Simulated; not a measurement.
# MgSe (Fm-3m): further runs, part 2 of 2

Earlier steps stand in the parts before.

## (5) Single point, LDA, 19.44 Å³/atom (volume scaled by 0.96)

Contents of input.yaml:

```yaml
crystal:
  lattice:
    - [0.0, 2.6886644034, 2.6886644034]
    - [2.6886644034, 0.0, 2.6886644034]
    - [2.6886644034, 2.6886644034, 0.0]
  atoms:
    - { symbol: Se, position: [0.5, 0.5, 0.5] }
    - { symbol: Mg, position: [0.0, 0.0, 0.0] }
hamiltonian:
  xc: lda
  pseudopotentials: { kind: paw }
kpoints:
  mp_grid: { grid: [8, 8, 8] }
scf:
  occupations: { method: fermi_dirac, width: 0.05 }
output:
  forces: true
  stress: true
  eigenvalues: true
```

Command:

```bash
dft run input.yaml --threads 2 --pin off --max-ram 5632MiB --backend cpu --events-out ev --progress --plain --runs-dir out
```

Wall time 0.3 s (2 threads of AMD EPYC 9R45 (Zen 5), shared host); peak memory 0.33 GiB.

Results (log left out):

- Free energy: -7287.4469 eV
- Pressure: 0.6 GPa
- Band gap on the k mesh: 1.73 eV, indirect (least direct gap 2.66 eV)

Caveat: the PAW data sets come from PBE, with cores solved anew for the run's functional, which leaves a small shift of forces and pressure.

## (6) Single point, LDA, 19.84 Å³/atom (volume scaled by 0.98)

input.yaml, as its differences from that of step 5:

```diff
@@ -2,5 +2,5 @@
   lattice:
-    - [0.0, 2.6886644034, 2.6886644034]
-    - [2.6886644034, 0.0, 2.6886644034]
-    - [2.6886644034, 2.6886644034, 0.0]
+    - [0.0, 2.7072075025, 2.7072075025]
+    - [2.7072075025, 0.0, 2.7072075025]
+    - [2.7072075025, 2.7072075025, 0.0]
   atoms:
```

Potentials or basis: built-in PAW.

Command:

```bash
dft run input.yaml --threads 2 --pin off --max-ram 5632MiB --backend cpu --events-out ev --progress --plain --runs-dir out
```

It took 0.3 s on 2 threads of AMD EPYC 9R45 (Zen 5), shared host; peak memory 0.34 GiB.

The run converged. Its results:

- Free energy: -7287.4460 eV
- Pressure: -0.9 GPa
- Band gap on the k mesh: 1.70 eV, indirect (least direct gap 2.51 eV)

Caveat: the PAW data sets come from PBE, with cores solved anew for the run's functional, which leaves a small shift of forces and pressure.

## (7) Single point, LDA, 20.25 Å³/atom

input.yaml, as its differences from that of step 6:

```diff
@@ -2,5 +2,5 @@
   lattice:
-    - [0.0, 2.7072075025, 2.7072075025]
-    - [2.7072075025, 0.0, 2.7072075025]
-    - [2.7072075025, 2.7072075025, 0.0]
+    - [0.0, 2.7255, 2.7255]
+    - [2.7255, 0.0, 2.7255]
+    - [2.7255, 2.7255, 0.0]
   atoms:
```

Command:

```bash
dft run input.yaml --threads 2 --pin off --max-ram 5632MiB --backend cpu --events-out ev --progress --plain --runs-dir out
```

Wall time 0.3 s (2 threads of AMD EPYC 9R45 (Zen 5), shared host); peak memory 0.34 GiB.

Results (log left out):

```yaml
Free_energy: -7287.4384 eV
Pressure: -2.1 GPa
Band_gap_on_the_k_mesh: 1.66 eV, indirect (least direct gap 2.38 eV)
```

Caveat: the PAW data sets come from PBE, with cores solved anew for the run's functional, which leaves a small shift of forces and pressure.

## (8) Single point, LDA, 20.65 Å³/atom (volume scaled by 1.02)

input.yaml, as its differences from that of step 7:

```diff
@@ -2,5 +2,5 @@
   lattice:
-    - [0.0, 2.7255, 2.7255]
-    - [2.7255, 0.0, 2.7255]
-    - [2.7255, 2.7255, 0.0]
+    - [0.0, 2.7435501949, 2.7435501949]
+    - [2.7435501949, 0.0, 2.7435501949]
+    - [2.7435501949, 2.7435501949, 0.0]
   atoms:
```

Command:

```bash
dft run input.yaml --threads 2 --pin off --max-ram 5632MiB --backend cpu --events-out ev --progress --plain --runs-dir out
```

It took 0.3 s on 2 threads of AMD EPYC 9R45 (Zen 5), shared host; peak memory 0.34 GiB.

The run converged. Its results:

```
Free energy            : -7287.4247 eV
Pressure               : -3.3 GPa
Band gap on the k mesh : 1.63 eV, indirect (least direct gap 2.25 eV)
```

Caveat: the PAW data sets come from PBE, with cores solved anew for the run's functional, which leaves a small shift of forces and pressure.

## (9) Single point, LDA, 21.06 Å³/atom (volume scaled by 1.04)

input.yaml, as its differences from that of step 8:

```diff
@@ -2,5 +2,5 @@
   lattice:
-    - [0.0, 2.7435501949, 2.7435501949]
-    - [2.7435501949, 0.0, 2.7435501949]
-    - [2.7435501949, 2.7435501949, 0.0]
+    - [0.0, 2.7613659551, 2.7613659551]
+    - [2.7613659551, 0.0, 2.7613659551]
+    - [2.7613659551, 2.7613659551, 0.0]
   atoms:
```

Potentials or basis: built-in PAW.

Command:

```bash
dft run input.yaml --threads 2 --pin off --max-ram 5632MiB --backend cpu --events-out ev --progress --plain --runs-dir out
```

It took 0.3 s on 2 threads of AMD EPYC 9R45 (Zen 5), shared host; peak memory 0.34 GiB.

Results (log left out):

* Free energy: -7287.4056 eV
* Pressure: -4.3 GPa
* Band gap on the k mesh: 1.60 eV, indirect (least direct gap 2.13 eV)

Caveat: the PAW data sets come from PBE, with cores solved anew for the run's functional, which leaves a small shift of forces and pressure.

## (10) Single point, LDA, 21.46 Å³/atom (volume scaled by 1.06)

input.yaml, as its differences from that of step 9:

```diff
@@ -2,5 +2,5 @@
   lattice:
-    - [0.0, 2.7613659551, 2.7613659551]
-    - [2.7613659551, 0.0, 2.7613659551]
-    - [2.7613659551, 2.7613659551, 0.0]
+    - [0.0, 2.7789547475, 2.7789547475]
+    - [2.7789547475, 0.0, 2.7789547475]
+    - [2.7789547475, 2.7789547475, 0.0]
   atoms:
@@ -19 +19,5 @@
   eigenvalues: true
+  write_density: true
+  write_potential: true
+  elf: true
+  volumetric_format: npy
```

Command:

```bash
dft run input.yaml --threads 2 --pin off --max-ram 5632MiB --backend cpu --events-out ev --progress --plain --runs-dir out
```

Wall time 0.37 s (2 threads of AMD EPYC 9R45 (Zen 5), shared host); peak memory 0.34 GiB.

It converged, with:

| Item | Value |
| --- | --- |
| Free energy | -7287.3815 eV |
| Pressure | -5.2 GPa |
| Band gap on the k mesh | 1.57 eV, indirect (least direct gap 2.01 eV) |

Caveat: the PAW data sets come from PBE, with cores solved anew for the run's functional, which leaves a small shift of forces and pressure.

## (11) Equation of state, LDA

Potentials or basis: built-in PAW.

No new run: the results of the series are fitted here.

Results:

* Equilibrium volume: 19.59 Å³/atom
* Bulk modulus: 69 GPa
* Pressure derivative of the bulk modulus: 4.1

Energy against volume, from the lowest point:
| volume (Å³/atom) | energy (meV/atom) |
| --- | --- |
| 19.031 | 3.34 |
| 19.436 | 0.00 |
| 19.841 | 0.42 |
| 20.246 | 4.22 |
| 20.651 | 11.06 |
| 21.056 | 20.65 |
| 21.461 | 32.69 |

LDA usually gives volumes a few per cent too small. Zero-point motion and thermal expansion aren't in these numbers.

## (12) Summary

```csv
task,level,cutoff (eV),points for each segment of the path,gap on the mesh (eV),pressure (GPa)
band structure,LDA,420,14,1.66,-2.1
band structure,r2SCAN,500,14,2.50,0.8
equation of state,LDA,420,-,-,-
```

Alike in all rows: potentials or basis built-in PAW; no spin polarisation; cell as given; k mesh 8 × 8 × 8; smearing fermi-dirac 0.05 eV.

Caveats: the PAW data sets come from PBE, with cores solved anew for the run's functional, which leaves a small shift of forces and pressure (some runs).

Total energies depend on the potentials used, so only differences within one code and one set of settings carry meaning.
